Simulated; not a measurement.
**AgI: eigenvalues along the path**

```xyz
4
Lattice="4.5800 0.0000 0.0000 0.0000 4.5800 0.0000 0.0000 0.0000 6.0000" Properties=species:S:1:pos:R:3 pbc="T T T"
Ag    0.0000    0.0000    0.0000
Ag    2.2900    2.2900    0.0000
I     2.2900    0.0000    1.8000
I     0.0000    2.2900    4.2000
```

Atom numbers follow the list: Ag1, Ag2, I3, I4.

The cell is COD entry 1509387, as deposited and not checked against the literature; nothing was relaxed.

No spin–orbit coupling, which matters for the heavy atoms here.

Theory: DFT, PBE, all-electron LAPW, scalar-relativistic.

The runs use a Γ-centred 5×5×4 k mesh, Fermi–Dirac smearing of 0.01 eV, basis error target 1 meV/atom, no spin polarisation.

Path points, in fractions of the reciprocal vectors: Γ (0.000, 0.000, 0.000), X (0.000, 0.500, 0.000), M (0.500, 0.500, 0.000), Z (0.000, 0.000, 0.500), R (0.000, 0.500, 0.500), A (0.500, 0.500, 0.500). Levels in eV from the valence-band top; bands 27 to 51, counted from the lowest band of the run. The gap is 1.31 eV, direct at Γ.

```
# k(1/Å) point b27 b28 b29 b30 b31 b32 b33 b34 b35 b36 b37 b38 b39 b40 b41 b42 b43 b44 b45 b46 b47 b48 b49 b50 b51
0.000 Γ -12.73 -12.10 -4.70 -4.14 -4.09 -4.09 -3.90 -3.44 -3.44 -2.89 -2.66 -2.64 -2.25 -1.87 -1.87 -0.74 0.00 0.00 1.31 3.40 4.12 5.29 5.29 6.28 8.96
0.049 - -12.73 -12.10 -4.70 -4.14 -4.10 -4.10 -3.89 -3.44 -3.44 -2.89 -2.67 -2.64 -2.26 -1.90 -1.85 -0.74 -0.04 0.00 1.35 3.41 4.11 5.30 5.32 6.29 9.00
0.098 - -12.72 -12.11 -4.67 -4.13 -4.10 -4.10 -3.87 -3.45 -3.43 -2.89 -2.68 -2.64 -2.31 -1.98 -1.81 -0.72 -0.16 -0.02 1.48 3.44 4.09 5.34 5.40 6.32 9.10
0.147 - -12.71 -12.11 -4.64 -4.12 -4.10 -4.10 -3.85 -3.46 -3.43 -2.90 -2.70 -2.64 -2.36 -2.09 -1.75 -0.72 -0.31 -0.04 1.65 3.49 4.07 5.41 5.53 6.35 9.09
0.196 - -12.69 -12.12 -4.60 -4.11 -4.10 -4.09 -3.81 -3.48 -3.43 -2.92 -2.72 -2.65 -2.43 -2.21 -1.68 -0.73 -0.49 -0.07 1.85 3.55 4.05 5.49 5.72 6.37 8.90
0.245 - -12.66 -12.12 -4.54 -4.10 -4.10 -4.09 -3.77 -3.51 -3.42 -2.95 -2.75 -2.66 -2.50 -2.34 -1.60 -0.76 -0.66 -0.11 2.06 3.61 4.04 5.61 5.96 6.37 8.67
0.294 - -12.63 -12.13 -4.49 -4.09 -4.08 -4.08 -3.72 -3.54 -3.41 -2.99 -2.79 -2.68 -2.58 -2.46 -1.52 -0.82 -0.82 -0.15 2.27 3.67 4.05 5.74 6.26 6.32 8.46
0.343 - -12.60 -12.15 -4.43 -4.08 -4.07 -4.06 -3.67 -3.57 -3.39 -3.03 -2.83 -2.70 -2.65 -2.56 -1.43 -0.97 -0.89 -0.21 2.48 3.72 4.09 5.89 6.23 6.61 8.27
0.392 - -12.57 -12.16 -4.38 -4.07 -4.05 -4.01 -3.61 -3.61 -3.37 -3.08 -2.87 -2.73 -2.73 -2.66 -1.34 -1.10 -0.98 -0.27 2.69 3.76 4.15 6.06 6.08 7.00 8.10
0.441 - -12.53 -12.18 -4.35 -4.08 -4.03 -3.94 -3.65 -3.55 -3.35 -3.12 -2.92 -2.81 -2.76 -2.74 -1.25 -1.22 -1.08 -0.34 2.89 3.79 4.23 5.91 6.25 7.40 7.95
0.490 - -12.49 -12.21 -4.32 -4.10 -4.00 -3.84 -3.69 -3.48 -3.33 -3.14 -2.97 -2.89 -2.82 -2.80 -1.30 -1.17 -1.15 -0.42 3.08 3.81 4.33 5.72 6.45 7.72 7.82
0.539 - -12.45 -12.23 -4.30 -4.12 -3.97 -3.74 -3.73 -3.42 -3.32 -3.14 -3.01 -2.96 -2.91 -2.85 -1.37 -1.26 -1.06 -0.50 3.26 3.81 4.45 5.52 6.65 7.69 7.71
0.588 - -12.41 -12.26 -4.27 -4.15 -3.94 -3.78 -3.61 -3.34 -3.32 -3.11 -3.06 -3.04 -2.98 -2.90 -1.41 -1.33 -0.96 -0.58 3.41 3.79 4.59 5.31 6.86 7.56 7.61
0.637 - -12.37 -12.29 -4.25 -4.19 -3.90 -3.82 -3.50 -3.35 -3.27 -3.12 -3.09 -3.09 -3.03 -2.95 -1.42 -1.38 -0.86 -0.68 3.55 3.73 4.75 5.12 7.06 7.42 7.56
0.686 X -12.33 -12.33 -4.22 -4.22 -3.86 -3.86 -3.41 -3.41 -3.20 -3.20 -3.10 -3.10 -3.00 -3.00 -1.41 -1.41 -0.77 -0.77 3.66 3.66 4.93 4.93 7.25 7.25 7.56
0.735 - -12.33 -12.33 -4.22 -4.22 -3.87 -3.87 -3.41 -3.41 -3.21 -3.21 -3.07 -3.07 -3.01 -3.01 -1.41 -1.41 -0.78 -0.78 3.65 3.65 4.96 4.96 6.96 6.96 7.86
0.784 - -12.32 -12.32 -4.23 -4.23 -3.87 -3.87 -3.42 -3.42 -3.21 -3.21 -3.04 -3.04 -2.99 -2.99 -1.42 -1.42 -0.83 -0.83 3.64 3.64 5.03 5.03 6.58 6.58 8.27
0.833 - -12.32 -12.32 -4.26 -4.26 -3.88 -3.88 -3.44 -3.44 -3.20 -3.20 -3.05 -3.05 -2.92 -2.92 -1.42 -1.42 -0.90 -0.90 3.62 3.62 5.14 5.14 6.25 6.25 8.53
0.882 - -12.31 -12.31 -4.29 -4.29 -3.88 -3.88 -3.46 -3.46 -3.16 -3.16 -3.08 -3.08 -2.83 -2.83 -1.43 -1.43 -0.99 -0.99 3.58 3.58 5.21 5.21 6.03 6.03 8.58
0.931 - -12.30 -12.30 -4.33 -4.33 -3.87 -3.87 -3.48 -3.48 -3.13 -3.13 -3.11 -3.11 -2.74 -2.74 -1.44 -1.44 -1.09 -1.09 3.52 3.52 5.11 5.11 6.07 6.07 8.62
0.980 - -12.29 -12.29 -4.37 -4.37 -3.86 -3.86 -3.50 -3.50 -3.17 -3.17 -3.07 -3.07 -2.64 -2.64 -1.45 -1.45 -1.19 -1.19 3.46 3.46 4.86 4.86 6.32 6.32 8.68
1.029 - -12.28 -12.28 -4.42 -4.42 -3.85 -3.85 -3.51 -3.51 -3.22 -3.22 -3.03 -3.03 -2.54 -2.54 -1.47 -1.47 -1.29 -1.29 3.39 3.39 4.59 4.59 6.67 6.67 8.75
1.078 - -12.27 -12.27 -4.47 -4.47 -3.83 -3.83 -3.51 -3.51 -3.28 -3.28 -2.98 -2.98 -2.44 -2.44 -1.49 -1.49 -1.39 -1.39 3.33 3.33 4.32 4.32 7.07 7.07 8.83
1.127 - -12.26 -12.26 -4.51 -4.51 -3.81 -3.81 -3.50 -3.50 -3.33 -3.33 -2.95 -2.95 -2.34 -2.34 -1.51 -1.51 -1.47 -1.47 3.27 3.27 4.07 4.07 7.49 7.49 8.93
1.176 - -12.25 -12.25 -4.55 -4.55 -3.80 -3.80 -3.48 -3.48 -3.38 -3.38 -2.91 -2.91 -2.24 -2.24 -1.57 -1.57 -1.52 -1.52 3.23 3.23 3.86 3.86 7.92 7.92 9.03
1.225 - -12.24 -12.24 -4.58 -4.58 -3.79 -3.79 -3.47 -3.47 -3.43 -3.43 -2.89 -2.89 -2.14 -2.14 -1.64 -1.64 -1.55 -1.55 3.21 3.21 3.67 3.67 8.33 8.33 9.14
1.274 - -12.23 -12.23 -4.60 -4.60 -3.78 -3.78 -3.46 -3.46 -3.45 -3.45 -2.87 -2.87 -2.06 -2.06 -1.71 -1.71 -1.57 -1.57 3.21 3.21 3.51 3.51 8.69 8.69 9.25
1.323 - -12.23 -12.23 -4.62 -4.62 -3.77 -3.77 -3.49 -3.49 -3.44 -3.44 -2.85 -2.85 -1.98 -1.98 -1.78 -1.78 -1.58 -1.58 3.24 3.24 3.39 3.39 8.92 8.92 9.36
1.372 M -12.22 -12.22 -4.62 -4.62 -3.77 -3.77 -3.50 -3.50 -3.44 -3.44 -2.85 -2.85 -1.94 -1.94 -1.81 -1.81 -1.59 -1.59 3.28 3.28 3.32 3.32 9.00 9.00 9.42
1.441 - -12.23 -12.22 -4.62 -4.61 -3.78 -3.76 -3.49 -3.47 -3.45 -3.44 -2.87 -2.85 -2.06 -1.94 -1.80 -1.73 -1.60 -1.56 3.19 3.28 3.37 3.48 8.80 8.92 9.30
1.510 - -12.25 -12.22 -4.61 -4.56 -3.82 -3.75 -3.48 -3.46 -3.45 -3.41 -2.90 -2.85 -2.25 -1.94 -1.79 -1.62 -1.59 -1.47 3.13 3.30 3.51 3.74 8.35 8.72 8.98
1.580 - -12.28 -12.21 -4.59 -4.49 -3.87 -3.75 -3.51 -3.48 -3.42 -3.32 -2.94 -2.86 -2.47 -1.93 -1.84 -1.54 -1.52 -1.35 3.11 3.33 3.72 4.09 7.83 8.44 8.55
1.649 - -12.33 -12.20 -4.56 -4.39 -3.93 -3.76 -3.52 -3.52 -3.36 -3.22 -2.96 -2.86 -2.68 -1.94 -1.92 -1.47 -1.40 -1.20 3.11 3.37 3.98 4.50 7.33 8.06 8.13
1.718 - -12.38 -12.19 -4.52 -4.26 -4.00 -3.81 -3.59 -3.50 -3.29 -3.15 -2.96 -2.87 -2.86 -2.04 -1.91 -1.40 -1.26 -1.04 3.09 3.42 4.25 4.98 6.88 7.56 7.82
1.788 - -12.43 -12.18 -4.48 -4.13 -4.08 -3.86 -3.67 -3.46 -3.21 -3.21 -2.94 -2.90 -2.86 -2.13 -1.89 -1.32 -1.11 -0.87 3.03 3.47 4.46 5.51 6.56 7.06 7.52
1.857 - -12.49 -12.16 -4.43 -4.16 -3.98 -3.92 -3.75 -3.42 -3.37 -3.12 -2.90 -2.84 -2.84 -2.20 -1.88 -1.21 -0.97 -0.70 2.91 3.53 4.52 6.08 6.42 6.60 7.25
1.926 - -12.55 -12.15 -4.40 -4.23 -3.98 -3.84 -3.83 -3.51 -3.39 -3.03 -2.86 -2.81 -2.77 -2.22 -1.87 -1.07 -0.85 -0.54 2.73 3.57 4.45 6.18 6.37 6.66 7.00
1.995 - -12.60 -12.14 -4.43 -4.25 -4.03 -3.91 -3.72 -3.63 -3.38 -2.97 -2.81 -2.73 -2.72 -2.20 -1.85 -0.90 -0.75 -0.39 2.49 3.59 4.30 5.83 6.27 6.78 7.26
2.065 - -12.64 -12.13 -4.51 -4.22 -4.07 -3.97 -3.73 -3.61 -3.39 -2.94 -2.76 -2.68 -2.61 -2.14 -1.85 -0.70 -0.70 -0.26 2.21 3.58 4.18 5.57 6.06 6.60 7.84
2.134 - -12.68 -12.12 -4.59 -4.17 -4.10 -4.03 -3.80 -3.53 -3.40 -2.92 -2.72 -2.66 -2.49 -2.06 -1.85 -0.69 -0.48 -0.15 1.91 3.54 4.10 5.41 5.80 6.46 8.41
2.203 - -12.71 -12.11 -4.65 -4.13 -4.12 -4.06 -3.85 -3.48 -3.42 -2.90 -2.69 -2.64 -2.37 -1.97 -1.85 -0.70 -0.26 -0.07 1.62 3.47 4.09 5.32 5.55 6.36 8.93
2.273 - -12.73 -12.11 -4.69 -4.13 -4.11 -4.09 -3.89 -3.45 -3.43 -2.89 -2.67 -2.64 -2.28 -1.90 -1.87 -0.73 -0.08 -0.02 1.40 3.42 4.11 5.30 5.36 6.30 9.03
2.342 Γ -12.73 -12.10 -4.70 -4.14 -4.09 -4.09 -3.90 -3.44 -3.44 -2.89 -2.66 -2.64 -2.25 -1.87 -1.87 -0.74 0.00 0.00 1.31 3.40 4.12 5.29 5.29 6.28 8.96
2.379 - -12.73 -12.11 -4.70 -4.14 -4.10 -4.10 -3.90 -3.43 -3.43 -2.89 -2.66 -2.64 -2.25 -1.87 -1.87 -0.75 -0.01 -0.01 1.33 3.40 4.13 5.30 5.30 6.25 9.00
2.417 - -12.73 -12.11 -4.70 -4.15 -4.10 -4.10 -3.90 -3.43 -3.43 -2.88 -2.66 -2.64 -2.25 -1.85 -1.85 -0.78 -0.03 -0.03 1.39 3.41 4.14 5.31 5.31 6.18 9.11
2.454 - -12.72 -12.12 -4.69 -4.16 -4.12 -4.12 -3.90 -3.42 -3.42 -2.88 -2.66 -2.63 -2.25 -1.83 -1.83 -0.81 -0.06 -0.06 1.48 3.43 4.16 5.34 5.34 6.06 8.95
2.492 - -12.71 -12.13 -4.69 -4.17 -4.13 -4.13 -3.90 -3.41 -3.41 -2.88 -2.66 -2.63 -2.25 -1.80 -1.80 -0.85 -0.10 -0.10 1.61 3.45 4.18 5.39 5.39 5.92 8.71
2.529 - -12.69 -12.15 -4.68 -4.19 -4.15 -4.15 -3.90 -3.39 -3.39 -2.88 -2.66 -2.63 -2.25 -1.76 -1.76 -0.90 -0.16 -0.16 1.76 3.48 4.20 5.44 5.44 5.76 8.45
2.566 - -12.68 -12.17 -4.67 -4.21 -4.16 -4.16 -3.90 -3.38 -3.38 -2.88 -2.66 -2.64 -2.25 -1.72 -1.72 -0.94 -0.22 -0.22 1.93 3.52 4.23 5.49 5.49 5.60 8.18
2.604 - -12.66 -12.19 -4.66 -4.23 -4.18 -4.18 -3.90 -3.36 -3.36 -2.87 -2.66 -2.64 -2.25 -1.66 -1.66 -0.98 -0.29 -0.29 2.12 3.56 4.25 5.44 5.56 5.56 7.91
2.641 - -12.64 -12.21 -4.65 -4.25 -4.20 -4.20 -3.90 -3.35 -3.35 -2.87 -2.66 -2.64 -2.25 -1.60 -1.60 -1.02 -0.36 -0.36 2.32 3.61 4.26 5.28 5.63 5.63 7.65
2.679 - -12.62 -12.23 -4.63 -4.28 -4.21 -4.21 -3.90 -3.34 -3.34 -2.87 -2.66 -2.64 -2.25 -1.54 -1.54 -1.05 -0.44 -0.44 2.52 3.67 4.26 5.13 5.69 5.69 7.41
2.716 - -12.59 -12.26 -4.62 -4.30 -4.22 -4.22 -3.90 -3.33 -3.33 -2.87 -2.66 -2.65 -2.25 -1.48 -1.48 -1.07 -0.52 -0.52 2.73 3.73 4.24 4.99 5.76 5.76 7.21
2.753 - -12.57 -12.28 -4.60 -4.32 -4.23 -4.23 -3.90 -3.32 -3.32 -2.86 -2.66 -2.65 -2.25 -1.41 -1.41 -1.09 -0.60 -0.60 2.92 3.78 4.20 4.87 5.81 5.81 7.04
2.791 - -12.55 -12.30 -4.59 -4.34 -4.24 -4.24 -3.90 -3.31 -3.31 -2.86 -2.66 -2.65 -2.25 -1.35 -1.35 -1.10 -0.66 -0.66 3.10 3.83 4.14 4.77 5.86 5.86 6.92
2.828 - -12.54 -12.31 -4.58 -4.36 -4.25 -4.25 -3.90 -3.31 -3.31 -2.86 -2.66 -2.66 -2.25 -1.31 -1.31 -1.11 -0.71 -0.71 3.23 3.87 4.08 4.71 5.89 5.89 6.84
2.866 Z -12.54 -12.32 -4.57 -4.36 -4.25 -4.25 -3.90 -3.31 -3.31 -2.86 -2.66 -2.66 -2.25 -1.30 -1.30 -1.11 -0.73 -0.73 3.28 3.88 4.05 4.69 5.90 5.90 6.82
2.915 - -12.53 -12.32 -4.57 -4.37 -4.25 -4.23 -3.89 -3.31 -3.31 -2.86 -2.67 -2.66 -2.26 -1.35 -1.29 -1.09 -0.73 -0.73 3.27 3.88 4.08 4.71 5.89 5.89 6.83
2.964 - -12.53 -12.32 -4.56 -4.39 -4.24 -4.21 -3.88 -3.33 -3.32 -2.87 -2.68 -2.68 -2.29 -1.46 -1.25 -1.04 -0.73 -0.72 3.25 3.85 4.20 4.78 5.88 5.88 6.85
3.013 - -12.52 -12.31 -4.53 -4.41 -4.23 -4.17 -3.85 -3.35 -3.34 -2.88 -2.71 -2.70 -2.35 -1.61 -1.20 -0.99 -0.74 -0.72 3.21 3.77 4.40 4.90 5.85 5.89 6.89
3.062 - -12.51 -12.31 -4.50 -4.42 -4.22 -4.12 -3.82 -3.37 -3.36 -2.89 -2.75 -2.72 -2.41 -1.79 -1.14 -0.94 -0.74 -0.71 3.16 3.65 4.66 5.06 5.82 5.92 6.95
3.111 - -12.49 -12.30 -4.47 -4.44 -4.21 -4.07 -3.78 -3.41 -3.38 -2.91 -2.80 -2.75 -2.48 -1.99 -1.08 -0.89 -0.74 -0.70 3.09 3.51 4.94 5.25 5.79 6.03 7.04
3.160 - -12.47 -12.30 -4.44 -4.42 -4.19 -4.02 -3.74 -3.45 -3.41 -2.93 -2.86 -2.79 -2.56 -2.19 -1.01 -0.83 -0.73 -0.69 3.01 3.35 5.18 5.46 5.76 6.23 7.14
3.209 - -12.45 -12.29 -4.44 -4.38 -4.17 -3.97 -3.68 -3.49 -3.44 -2.96 -2.91 -2.83 -2.64 -2.38 -0.95 -0.78 -0.72 -0.68 2.92 3.18 5.38 5.66 5.74 6.55 7.27
3.257 - -12.43 -12.29 -4.44 -4.33 -4.14 -3.92 -3.63 -3.54 -3.48 -2.99 -2.96 -2.87 -2.72 -2.55 -0.89 -0.72 -0.70 -0.67 2.82 3.02 5.52 5.73 5.86 6.97 7.13
3.306 - -12.41 -12.29 -4.42 -4.28 -4.11 -3.87 -3.60 -3.56 -3.52 -3.03 -3.01 -2.92 -2.80 -2.70 -0.83 -0.68 -0.67 -0.67 2.73 2.87 5.65 5.73 6.02 6.91 7.45
3.355 - -12.39 -12.29 -4.40 -4.23 -4.07 -3.82 -3.65 -3.56 -3.50 -3.07 -3.05 -2.97 -2.88 -2.82 -0.79 -0.66 -0.65 -0.63 2.64 2.74 5.76 5.77 6.15 6.70 7.77
3.404 - -12.37 -12.29 -4.36 -4.20 -4.03 -3.78 -3.71 -3.61 -3.43 -3.10 -3.08 -3.01 -2.96 -2.91 -0.75 -0.66 -0.63 -0.60 2.57 2.63 5.80 5.88 6.22 6.51 7.93
3.453 - -12.35 -12.30 -4.32 -4.19 -3.98 -3.77 -3.75 -3.66 -3.35 -3.13 -3.09 -3.05 -3.04 -2.98 -0.71 -0.66 -0.60 -0.58 2.52 2.54 5.86 5.99 6.25 6.34 8.08
3.502 - -12.33 -12.31 -4.28 -4.20 -3.93 -3.83 -3.73 -3.69 -3.28 -3.13 -3.12 -3.11 -3.08 -3.03 -0.69 -0.66 -0.58 -0.57 2.48 2.49 5.95 6.09 6.19 6.23 8.24
3.551 R -12.32 -12.32 -4.23 -4.23 -3.88 -3.88 -3.71 -3.71 -3.20 -3.20 -3.12 -3.12 -3.06 -3.06 -0.67 -0.67 -0.57 -0.57 2.47 2.47 6.05 6.05 6.17 6.17 8.40
3.600 - -12.32 -12.32 -4.23 -4.23 -3.88 -3.88 -3.71 -3.71 -3.21 -3.21 -3.12 -3.12 -3.05 -3.05 -0.74 -0.74 -0.53 -0.53 2.50 2.50 5.93 5.93 6.30 6.30 8.42
3.649 - -12.32 -12.32 -4.22 -4.22 -3.88 -3.88 -3.71 -3.71 -3.24 -3.24 -3.11 -3.11 -3.03 -3.03 -0.88 -0.88 -0.51 -0.51 2.59 2.59 5.77 5.77 6.48 6.48 8.46
3.698 - -12.31 -12.31 -4.21 -4.21 -3.89 -3.89 -3.70 -3.70 -3.26 -3.26 -3.10 -3.10 -2.99 -2.99 -1.04 -1.04 -0.51 -0.51 2.74 2.74 5.62 5.62 6.67 6.67 8.49
3.747 - -12.30 -12.30 -4.21 -4.21 -3.88 -3.88 -3.69 -3.69 -3.27 -3.27 -3.10 -3.10 -2.95 -2.95 -1.21 -1.21 -0.55 -0.55 2.91 2.91 5.49 5.49 6.88 6.88 8.46
3.796 - -12.29 -12.29 -4.20 -4.20 -3.88 -3.88 -3.68 -3.68 -3.28 -3.28 -3.09 -3.09 -2.91 -2.91 -1.38 -1.38 -0.63 -0.63 3.11 3.11 5.38 5.38 7.12 7.12 8.38
3.845 - -12.28 -12.28 -4.20 -4.20 -3.86 -3.86 -3.67 -3.67 -3.29 -3.29 -3.08 -3.08 -2.86 -2.86 -1.54 -1.54 -0.73 -0.73 3.33 3.33 5.29 5.29 7.38 7.38 8.25
3.894 - -12.27 -12.27 -4.20 -4.20 -3.84 -3.84 -3.65 -3.65 -3.29 -3.29 -3.07 -3.07 -2.82 -2.82 -1.70 -1.70 -0.85 -0.85 3.54 3.54 5.22 5.22 7.64 7.64 8.12
3.943 - -12.26 -12.26 -4.21 -4.21 -3.82 -3.82 -3.64 -3.64 -3.29 -3.29 -3.05 -3.05 -2.79 -2.79 -1.84 -1.84 -0.98 -0.98 3.76 3.76 5.18 5.18 7.77 7.77 8.14
3.992 - -12.25 -12.25 -4.23 -4.23 -3.80 -3.80 -3.62 -3.62 -3.29 -3.29 -3.01 -3.01 -2.75 -2.75 -1.96 -1.96 -1.12 -1.12 3.96 3.96 5.15 5.15 7.68 7.68 8.25
4.041 - -12.24 -12.24 -4.24 -4.24 -3.78 -3.78 -3.61 -3.61 -3.30 -3.30 -2.96 -2.96 -2.71 -2.71 -2.06 -2.06 -1.27 -1.27 4.14 4.14 5.14 5.14 7.54 7.54 8.07
4.090 - -12.23 -12.23 -4.25 -4.25 -3.77 -3.77 -3.60 -3.60 -3.32 -3.32 -2.91 -2.91 -2.66 -2.66 -2.14 -2.14 -1.40 -1.40 4.30 4.30 5.13 5.13 7.43 7.43 7.88
4.139 - -12.23 -12.23 -4.26 -4.26 -3.75 -3.75 -3.59 -3.59 -3.33 -3.33 -2.88 -2.88 -2.60 -2.60 -2.21 -2.21 -1.51 -1.51 4.43 4.43 5.13 5.13 7.34 7.34 7.72
4.188 - -12.22 -12.22 -4.26 -4.26 -3.74 -3.74 -3.59 -3.59 -3.34 -3.34 -2.86 -2.86 -2.53 -2.53 -2.27 -2.27 -1.59 -1.59 4.52 4.52 5.13 5.13 7.28 7.28 7.62
4.237 A -12.22 -12.22 -4.27 -4.27 -3.74 -3.74 -3.59 -3.59 -3.34 -3.34 -2.85 -2.85 -2.50 -2.50 -2.29 -2.29 -1.62 -1.62 4.55 4.55 5.13 5.13 7.26 7.26 7.59
4.307 - -12.23 -12.22 -4.27 -4.25 -3.75 -3.74 -3.60 -3.58 -3.34 -3.33 -2.87 -2.85 -2.61 -2.46 -2.38 -2.15 -1.62 -1.52 4.45 4.54 5.06 5.19 7.27 7.33 7.61
4.376 - -12.24 -12.23 -4.30 -4.20 -3.77 -3.76 -3.62 -3.58 -3.32 -3.31 -2.92 -2.85 -2.73 -2.56 -2.36 -1.92 -1.61 -1.31 4.22 4.51 4.90 5.31 7.31 7.50 7.66
4.445 - -12.26 -12.23 -4.33 -4.12 -3.80 -3.78 -3.66 -3.61 -3.30 -3.27 -2.95 -2.86 -2.78 -2.75 -2.24 -1.68 -1.60 -1.06 3.95 4.47 4.71 5.47 7.38 7.71 7.75
4.515 - -12.28 -12.24 -4.38 -4.02 -3.84 -3.82 -3.70 -3.66 -3.26 -3.22 -2.97 -2.94 -2.86 -2.74 -2.09 -1.58 -1.45 -0.82 3.68 4.42 4.53 5.64 7.43 7.84 7.87
4.584 - -12.31 -12.25 -4.42 -3.92 -3.89 -3.87 -3.75 -3.68 -3.22 -3.19 -3.10 -2.96 -2.86 -2.65 -1.93 -1.56 -1.24 -0.60 3.43 4.35 4.40 5.85 7.26 7.65 7.91
4.653 - -12.35 -12.25 -4.45 -4.03 -3.93 -3.80 -3.76 -3.67 -3.30 -3.16 -3.09 -2.94 -2.85 -2.51 -1.76 -1.53 -1.06 -0.43 3.24 4.27 4.34 6.10 6.80 7.15 7.84
4.722 - -12.38 -12.27 -4.47 -4.15 -3.99 -3.85 -3.63 -3.63 -3.44 -3.09 -3.03 -2.91 -2.83 -2.35 -1.59 -1.50 -0.94 -0.33 3.12 4.20 4.36 6.28 6.38 6.66 7.69
4.792 - -12.42 -12.28 -4.49 -4.26 -4.05 -3.92 -3.58 -3.57 -3.52 -3.01 -2.96 -2.86 -2.79 -2.18 -1.47 -1.41 -0.87 -0.31 3.06 4.12 4.48 5.78 6.20 6.69 7.54
4.861 - -12.45 -12.29 -4.48 -4.35 -4.10 -3.99 -3.67 -3.52 -3.44 -2.95 -2.89 -2.81 -2.70 -2.00 -1.43 -1.24 -0.85 -0.35 3.06 4.05 4.66 5.33 5.78 6.96 7.33
4.930 - -12.48 -12.30 -4.47 -4.43 -4.15 -4.06 -3.75 -3.46 -3.38 -2.92 -2.82 -2.77 -2.58 -1.81 -1.39 -1.08 -0.87 -0.43 3.11 3.99 4.76 5.09 5.41 6.86 7.02
5.000 - -12.50 -12.31 -4.49 -4.44 -4.19 -4.12 -3.81 -3.40 -3.35 -2.89 -2.76 -2.72 -2.45 -1.64 -1.36 -0.94 -0.92 -0.54 3.17 3.94 4.51 5.11 5.31 6.46 6.95
5.069 - -12.52 -12.31 -4.54 -4.41 -4.22 -4.18 -3.86 -3.35 -3.32 -2.87 -2.71 -2.69 -2.34 -1.49 -1.33 -0.99 -0.83 -0.63 3.23 3.91 4.26 4.88 5.59 6.16 6.88
5.138 - -12.53 -12.32 -4.57 -4.38 -4.24 -4.23 -3.89 -3.32 -3.31 -2.86 -2.67 -2.67 -2.27 -1.36 -1.31 -1.06 -0.75 -0.70 3.26 3.89 4.11 4.74 5.81 5.96 6.83
5.207 Z -12.54 -12.32 -4.57 -4.36 -4.25 -4.25 -3.90 -3.31 -3.31 -2.86 -2.66 -2.66 -2.25 -1.30 -1.30 -1.11 -0.73 -0.73 3.28 3.88 4.05 4.69 5.90 5.90 6.82
5.269 - -12.54 -12.31 -4.57 -4.37 -4.24 -4.23 -3.89 -3.31 -3.31 -2.86 -2.67 -2.66 -2.26 -1.36 -1.30 -1.09 -0.71 -0.71 3.22 3.87 4.11 4.73 5.88 5.88 6.85
5.331 - -12.55 -12.30 -4.57 -4.37 -4.24 -4.20 -3.88 -3.33 -3.33 -2.87 -2.68 -2.68 -2.29 -1.49 -1.31 -1.07 -0.66 -0.66 3.09 3.83 4.25 4.85 5.84 5.86 6.95
5.392 - -12.55 -12.28 -4.56 -4.37 -4.22 -4.15 -3.85 -3.36 -3.35 -2.88 -2.71 -2.70 -2.35 -1.65 -1.32 -1.08 -0.59 -0.59 2.92 3.77 4.42 5.01 5.79 5.88 7.11
5.454 - -12.56 -12.25 -4.54 -4.37 -4.20 -4.10 -3.82 -3.39 -3.37 -2.90 -2.74 -2.72 -2.41 -1.82 -1.32 -1.10 -0.52 -0.52 2.74 3.73 4.56 5.18 5.74 6.01 7.31
5.516 - -12.56 -12.23 -4.51 -4.36 -4.18 -4.05 -3.78 -3.43 -3.40 -2.92 -2.78 -2.75 -2.49 -2.00 -1.31 -1.15 -0.45 -0.45 2.58 3.70 4.62 5.37 5.71 6.26 7.50
5.577 - -12.56 -12.22 -4.46 -4.34 -4.15 -4.00 -3.73 -3.48 -3.42 -2.96 -2.81 -2.79 -2.57 -2.18 -1.29 -1.19 -0.43 -0.40 2.47 3.69 4.61 5.62 5.72 6.57 7.65
5.639 - -12.54 -12.20 -4.41 -4.31 -4.12 -3.96 -3.68 -3.53 -3.43 -3.01 -2.84 -2.83 -2.65 -2.34 -1.26 -1.24 -0.46 -0.37 2.44 3.69 4.58 5.77 5.85 6.88 7.72
5.701 - -12.53 -12.20 -4.36 -4.26 -4.09 -3.93 -3.63 -3.57 -3.43 -3.07 -2.88 -2.86 -2.73 -2.48 -1.29 -1.22 -0.56 -0.37 2.50 3.70 4.54 5.88 6.00 7.16 7.73
5.762 - -12.50 -12.20 -4.34 -4.19 -4.05 -3.90 -3.64 -3.55 -3.41 -3.11 -2.92 -2.88 -2.81 -2.62 -1.33 -1.17 -0.71 -0.39 2.64 3.71 4.53 5.99 6.03 7.45 7.70
5.824 - -12.47 -12.22 -4.31 -4.15 -4.02 -3.84 -3.69 -3.49 -3.38 -3.14 -2.97 -2.90 -2.89 -2.73 -1.36 -1.11 -0.90 -0.44 2.85 3.73 4.54 5.83 6.24 7.60 7.61
5.885 - -12.44 -12.24 -4.29 -4.14 -3.98 -3.75 -3.73 -3.42 -3.35 -3.15 -3.01 -2.96 -2.94 -2.83 -1.39 -1.09 -1.03 -0.50 3.09 3.74 4.58 5.61 6.49 7.54 7.59
5.947 - -12.40 -12.26 -4.27 -4.16 -3.94 -3.78 -3.63 -3.34 -3.34 -3.12 -3.05 -3.04 -2.99 -2.91 -1.41 -1.25 -0.95 -0.58 3.33 3.74 4.66 5.37 6.76 7.47 7.57
6.009 - -12.37 -12.29 -4.25 -4.19 -3.90 -3.82 -3.51 -3.35 -3.27 -3.12 -3.09 -3.08 -3.03 -2.96 -1.42 -1.36 -0.86 -0.67 3.53 3.72 4.77 5.13 7.03 7.39 7.56
6.070 X -12.33 -12.33 -4.22 -4.22 -3.86 -3.86 -3.41 -3.41 -3.20 -3.20 -3.10 -3.10 -3.00 -3.00 -1.41 -1.41 -0.77 -0.77 3.66 3.66 4.93 4.93 7.25 7.25 7.56
```

The run behind this (4 atoms in its input) needed 39 s on one thread of Intel Xeon 6975P-C (Granite Rapids), with a peak memory of 0.45 GiB. Command: `dft run input.yaml --threads 1 --pin off --max-ram 4096MiB --backend cpu --events-out ev --progress --plain --runs-dir out`. The host was shared, so the time is rough. The program was a development build.
